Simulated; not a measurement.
## Structures of TaP2: which is lowest?

Plane-wave DFT with scalar-relativistic PAW potentials, cutoff 500 eV, Γ-centred meshes chosen by cell and gap, Gaussian smearing with energies taken to zero width. Every cell was relaxed (cell and atoms) in a run of its own, within the symmetry of its start. Functional: r2SCAN.

Relaxed structures (starts from databases or built by putting these elements on another compound's sites):
A. C2/m, 6 atoms in the computed cell, a = 8.860 Å, b = 3.292 Å, c = 7.520 Å, β = 119.3°; sites (symmetry × multiplicity) Ta m × 4, P m × 4 + m × 4; start: built
B. P6_422, 9 atoms in the computed cell, a = 4.687 Å, c = 6.774 Å; sites (symmetry × multiplicity) Ta 222 × 3, P ..2 × 6; start: built

Task: Rank them by energy. Could pressure change the order?

Result:
```csv
structure,group,E − E(lowest) (meV/atom),V (Å³/atom),gap on mesh (eV)
A,C2/m,0.0,15.94,0.00
B,P6_422,435,14.32,0.00
```

A is lowest, 435 meV/atom under B. B is denser by 1.62 Å³/atom, so pressure favours it: ΔE/ΔV, with ΔE in eV and 1 eV/Å³ = 160.2 GPa, gives about 43 GPa for equal enthalpy if both cells were rigid; at such pressures compression changes ΔV much, so this is a scale only. Other structures may lie lower than all of these, and vibrations aren't counted.

Spin-orbit coupling is left out, which matters for the bands of heavy elements.

Run times: of two timed runs behind this (r2SCAN cell relaxation; inputs of 6 to 9 atoms), the shorter needed 3.1 min of wall time and the longer 5.9 min, on 1 to 2 threads of Arm Neoverse V1 or virtual AMD Turin (Zen 5). Launch command of the longer: `dft run input.yaml --threads 2 --pin off --max-ram 5120MiB --backend cpu --events-out ev --progress --plain --runs-dir out`. The hosts were shared, and the program was a development build.
